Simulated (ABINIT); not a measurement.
Runs of ABINIT 10.8.3 (patched build) on PIr2. The structure is cubic, space group Fm-3m (No. 225). Conventional cell: a = 5.535 Å, b = 5.535 Å, c = 5.535 Å, α = 90.00°, β = 90.00°, γ = 90.00°. Around Ir (site symmetry -43m) lie 4 P at 2.40 Å. P (site symmetry m-3m) is surrounded by 8 Ir at 2.40 Å. 

| task | level | potentials or basis | cell | k mesh | cutoff (eV) | fine-grid cutoff | gap on the mesh (eV) | pressure (GPa) |
| --- | --- | --- | --- | --- | --- | --- | --- | --- |
| band structure | PBE | PseudoDojo NC SR PBE v0.4.1 standard | as given | 8 × 8 × 8 | 925 | - | none | 8.1 |
| single point | PBE | JTH PAW PBE v2.0 | atoms moved at random, drawn with an rms of 0.05 Å | 8 × 8 × 8 | 544 | 1088.46 eV | none | 8.7 |
| band structure | LDA | JTH PAW LDA v2.0 | as given | 8 × 8 × 8 | 544 | 1088.46 eV | none | (a) |
| single point | PBE | JTH PAW PBE v2.0 | as given | 8 × 8 × 8 | 544 | 1088.46 eV | none | 8.3 |
| single point | LDA | JTH PAW LDA v2.0 | as given | 6 × 6 × 6 | 544 | 1088.46 eV | none | -5.0 |

Alike in all rows: no spin polarisation; smearing fermi-dirac 0.05 eV.

Q: Fill in the values left out.

A: (a) -5.2.

Caveats: spin-orbit coupling is left out, which moves the levels of the heavy elements (some runs).

A k mesh can miss the band edges, and the runs leave out spin-orbit coupling on Ir.

A gap of «none» marks a metal or a gap under the smearing width.

The runs don't all hold the same shells in valence.

Wall-clock times with 3 atoms in the input: LDA single point, 16 s; LDA band structure, 2.1 min; PBE single point (2 runs), 37 s to 5.4 min each; PBE band structure, 7.2 min. They ran on one thread of Arm Neoverse V1. Launch command of the longest: `abinit run.abi > log 2>&1`. This isn't a like-for-like benchmark. The hosts were shared with other jobs.
